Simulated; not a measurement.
AlGaN2: energy along a strain

AlGaN2, P3m1, a = 3.119 Å, c = 5.052 Å. The structure is a Materials Project entry; whether it is the stable form wasn't checked. The program: LDA, PAW, 420 eV, Γ-centred 12×12×6 mesh on 4 atoms, Gaussian smearing 0.05 eV; no spin polarisation. Cell vectors (Å): 3.119 0.000 0.000; -1.560 2.701 0.000; 0.000 0.000 5.052. The cell is strained by x per cent times the pattern (0 0 0 0 0 1) in the order xx yy zz yz xz xy (engineering shears), with fractional coordinates held. y is the free energy over the start, V0 = 10.644 Å³/atom. Symmetry makes y even in x.

| x (%) | y (meV/atom) |
| --- | --- |
| -4.00 | 9.19 |
| -2.00 | 2.30 |
| 0.00 | 0.00 |
| 1.00 | 0.57 |
| 1.50 | 1.29 |
| 2.50 | 3.59 |
| 3.00 | 5.16 |
| 3.50 | ? |

Question: Fit y = c2 x² + c4 x⁴ to the other rows, get the stiffness along the pattern, and predict the missing energy.

Answer: Least squares on the rows shown. y = 0.5736 x² + 4.645×10⁻⁵ x⁴. The clamped-ion stiffness p·C·p = 2 × 5.736 eV × 160.2 / 10.644 Å³ = 173 GPa, which is C66 in these axes. At x = 3.50 the fit asked for gives 7.03 meV/atom. The run gave 7.03 meV/atom, the same to the digits shown.

Time and hardware: 8 of the runs behind this (LDA single point; inputs of 4 atoms) took 6.2 to 83 s of wall time each (median 67 s), on 1 to 2 threads of AMD EPYC (Zen 3) or Intel Xeon at 2.5 GHz (Skylake/Cascade Lake). The hosts were shared, and the program was a development build.
